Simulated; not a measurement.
Ta$_{2}$Se from LDA upwards

The starting cell is an entry of the Crystallography Open Database (1989):

```
Ta Se
1.0
     3.37500    0.00000    0.00000
     0.00000    3.37500    0.00000
     0.00000    0.00000    9.83200
Ta Se
4 2
Direct
  0.50000 0.00000 0.75530
  0.00000 0.50000 0.24470
  0.50000 0.00000 0.07760
  0.00000 0.50000 0.92240
  0.50000 0.00000 0.36650
  0.00000 0.50000 0.63350
```

Atoms and cell were relaxed at zero pressure with plane-wave PAW DFT (one set of PAW datasets, made under PBE, for all functionals; 420 eV, r2SCAN 500 eV; 9×9×4 Γ-centred mesh, fermi-dirac occupations of width 0.100 eV; no spin polarisation, no spin-orbit coupling, no dispersion correction), keeping the symmetry (P4/nmm, No. 129).

**Question.** What cells and energies do LDA, PBEsol, PBE, r2SCAN give?

**Answer.** The relaxed conventional cells:

| functional | a (Å) | c (Å) | volume (Å³/atom) | formation energy (eV/atom) |
| --- | --- | --- | --- | --- |
| LDA | 3.334 | 9.724 | 18.01 | -0.490 |
| PBEsol | 3.356 | 9.890 | 18.56 | -0.485 |
| PBE | 3.391 | 10.607 | 20.32 | -0.453 |
| r2SCAN | 3.376 | 10.292 | 19.55 | -0.526 |
| the entry | 3.375 | 9.832 | 18.67 | – |

LDA gives the smallest volume and PBE the largest, 12.8 % more, the usual order, since LDA overbinds and PBE's gradient terms loosen the lattice. Against the entry's volume: LDA -3.5 %, PBEsol -0.6 %, PBE +8.9 %, r2SCAN +4.7 %; PBEsol comes nearest. The axis c stretches most from LDA to PBE (9.1 %), the mark of a weakly bound direction, where the missing dispersion matters. The formation energies span 0.07 eV an atom, lowest under r2SCAN.

Caveats: each relaxation keeps the start's symmetry, so a distorted cell may lie lower; computed cells are at 0 K with fixed nuclei, while the entry holds thermal expansion, often some tenths of a per cent in volume and more in soft crystals; no spin-orbit coupling, which moves formation energies of heavy elements; without dispersion the spacing of weakly bound layers is ill defined; formation energies are at zero smearing against the elements' usual phases under the same functional, gases as free molecules, uncorrected.

Cost: 5 timed runs behind this (inputs of 6 atoms) took 20 to 44 s of wall time each (median 24 s), on 2 threads of AMD EPYC 9R45 (Zen 5). Launch command: `dft run input.yaml --threads 2 --pin off --max-ram 5632MiB --backend cpu --events-out ev --progress --plain --runs-dir out`. The hosts were shared with other jobs. The program was a development build.
